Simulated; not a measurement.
An input and the part of its output that reports the observables at the nuclei.

The start is a structure deposited in the COD.

```yaml
crystal:
  lattice:
    - [11.544, 0.0, 0.0]
    - [0.0, 4.383, 0.0]
    - [0.0, 0.0, 3.571]
  atoms:
    - { symbol: V, position: [0.1487, 0.3913, 0.0] }
    - { symbol: V, position: [0.3513, 0.6087, 0.5] }
    - { symbol: V, position: [0.8513, 0.3913, 0.0] }
    - { symbol: V, position: [0.6487, 0.6087, 0.5] }
    - { symbol: O, position: [0.1457, 0.0303, 0.0295] }
    - { symbol: O, position: [0.3543, 0.9697, 0.5295] }
    - { symbol: O, position: [0.8543, 0.0303, 0.0295] }
    - { symbol: O, position: [0.6457, 0.9697, 0.5295] }
    - { symbol: O, position: [0.3191, 0.5027, 0.0049] }
    - { symbol: O, position: [0.1809, 0.4973, 0.5049] }
    - { symbol: O, position: [0.6809, 0.5027, 0.0049] }
    - { symbol: O, position: [0.8191, 0.4973, 0.5049] }
    - { symbol: O, position: [0.0, 0.4995, 0.0025] }
    - { symbol: O, position: [0.5, 0.5005, 0.5025] }
kpoints:
  mp_grid: { grid: [2, 5, 6] }
scf:
  occupations: { method: fermi_dirac, width: 0.02 }
hamiltonian:
  xc: pbe
  pseudopotentials: { kind: paw, frozen_core: stored }
output:
  forces: true
  stress: true
  populations: true
  efg: { quadrupole_moments_barn: { V: -0.052, O: -0.02558 } }
relax:
  f_tol: 0.02
  max_steps: 60
```

```sh
dft run input.yaml --threads 1 --pin off --max-ram 3072MiB --backend cpu --events-out ev --progress --plain --runs-dir out
```

The run relaxes the ions first, and the block belongs to the relaxed positions.

Of the output, the block on the nuclei alone is shown; the set-up, the SCF iterations, energies, forces and stress are cut. One atom of each set with nearly equal values is shown.

```
--- PAW observables at the nuclei: V_zz in 10²¹ V/m², potentials from the cell's mean, atoms counted from 1 ---
  atom   1  V  V_zz =    -0.729776   η = 0.5090   by run symmetry: allowed   C_q = +0.9176 MHz
            electrostatic potential = -2685.082978 V   contact ρ = none
  atom   5  O  V_zz =    -1.158651   η = 0.7088   by run symmetry: allowed   C_q = +0.7167 MHz
            electrostatic potential = -619.973328 V   contact ρ = none
  atom   9  O  V_zz =    -5.262136   η = 0.7093   by run symmetry: allowed   C_q = +3.2547 MHz
            electrostatic potential = -619.933662 V   contact ρ = none
  atom  13  O  V_zz =    -6.143818   η = 0.0283   by run symmetry: allowed   C_q = +3.8001 MHz
            electrostatic potential = -619.992790 V   contact ρ = none
```

The relaxation (6 steps) took 94 s of wall time (94 s of CPU time) and 0.62 GiB at its peak, on 1 thread of Intel Xeon Platinum 8488C (Sapphire Rapids) (x86_64; 16 cores open to the job, memory cap 3.0 GiB, no GPU), a shared host with a load of 0.2 a core.
